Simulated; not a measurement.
Write the native input for the program that does the following.

| Item | Value |
| --- | --- |
| Task | single point |
| Functional | PBE |
| Potentials or basis | all-electron LAPW, scalar-relativistic |
| Cutoff | 164 eV (chosen from the basis error) |
| Basis error allowed | 0.001 eV/atom |
| k mesh | 7 × 7 × 7 |
| Occupations | gaussian, width 0.023 eV |
| Spin | no spin polarisation |

The system is LaBi.

```
CELL_PARAMETERS angstrom
0.00000 3.28250 3.28250
3.28250 0.00000 3.28250
3.28250 3.28250 0.00000
ATOMIC_POSITIONS crystal
Bi 0.50000 0.50000 0.50000
La 0.00000 0.00000 0.00000
```

One way to write it, as run:

input.yaml

```yaml
crystal:
  lattice:
    - [0.0, 3.2825, 3.2825]
    - [3.2825, 0.0, 3.2825]
    - [3.2825, 3.2825, 0.0]
  atoms:
    - { symbol: Bi, position: [0.5, 0.5, 0.5] }
    - { symbol: La, position: [0.0, 0.0, 0.0] }
kpoints:
  mp_grid: { grid: [7, 7, 7] }
scf:
  occupations: { method: gaussian, width: 0.023 }
hamiltonian:
  xc: pbe
  pseudopotentials: { kind: all_electron, lapw: { basis_error: 0.001 } }
output:
  forces: true
  stress: true
  eigenvalues: true
```

Potentials or basis: all-electron LAPW, scalar-relativistic.

The run is started by

```bash
$ dft run input.yaml --threads 2 --pin off --max-ram 6144MiB --backend cpu --events-out ev --progress --plain --runs-dir out
```

It gave:

The pressure is 2.3 GPa and the band gap on the k mesh is none (metal or under the smearing width).

Caveat: spin-orbit coupling is left out, which moves the levels of the heavy elements.

It took 3.4 s on 2 threads of Arm Neoverse V2, with other jobs on the host, peak memory 0.3 GiB.
